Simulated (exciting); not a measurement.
# SnS2 (Berndtite-2T) under changes of volume

One of the cells (22.432 Å³/atom); the others are scaled copies at fixed shape and fractional positions:

```
CELL_PARAMETERS angstrom
3.63900 0.00000 0.00000
-1.81950 3.15147 0.00000
0.00000 0.00000 5.86800
ATOMIC_POSITIONS crystal
Sn 0.00000 0.00000 0.00000
S 0.66667 0.33333 0.75000
S 0.33333 0.66667 0.25000
```

- Program: exciting sodium
- Functional: PBE
- Potentials or basis: all-electron LAPW+lo, shipped species files, valence relativity iora*
- rgkmax: 7.5
- k mesh: 8 × 8 × 5
- Occupations: fermi-dirac, width 0.05 eV
- Spin: no spin polarisation

| volume (Å³/atom) | energy over the lowest point (meV/atom) | gap on the mesh (eV) |
| --- | --- | --- |
| 21.086 | 75.19 | 1.60 |
| 21.535 | 48.63 | 1.56 |
| 21.983 | 28.50 | 1.51 |
| 22.432 | 14.25 | 1.47 |
| 22.880 | ? | ? |
| 23.329 | 0.49 | 1.38 |
| 23.778 | 0.00 | 1.34 |

Question: What does the run at 22.880 Å³/atom give?

Answer: Energy over the lowest point 5.07 meV/atom; gap on the mesh 1.42 eV.

Worked out: A Birch-Murnaghan fit of order 3 (a polynomial in V^(-2/3)) to the other rows has its minimum at 23.61 Å³/atom with B0 = V·E''(V) = 71 GPa and B' = 5.1 at fixed shape and positions, which overstates the stiffness. It gives 5.08 meV/atom at 22.880 Å³/atom, against the run's 5.07. A straight line through the other rows of the gap, of slope -2.19 eV per unit of ln V, gives 1.42 eV, against the run's 1.42.

Energies are extrapolated to zero smearing.

Caveats: spin-orbit coupling is left out, which moves the levels of the heavy elements; an odd mesh through Γ misses points on the zone boundary, where band edges often lie; this functional lacks dispersion, which binds the layers, so the pressure and a relaxed spacing across them are unreliable.

Cost: 7 timed runs behind this (PBE equation of state; inputs of 3 atoms) took 3.1 to 4 min of wall time each (median 3.5 min), on one thread of Arm Neoverse V2. Launch command: `OMP_NUM_THREADS=1 exciting_smp`. The hosts were shared, so the times are rough.
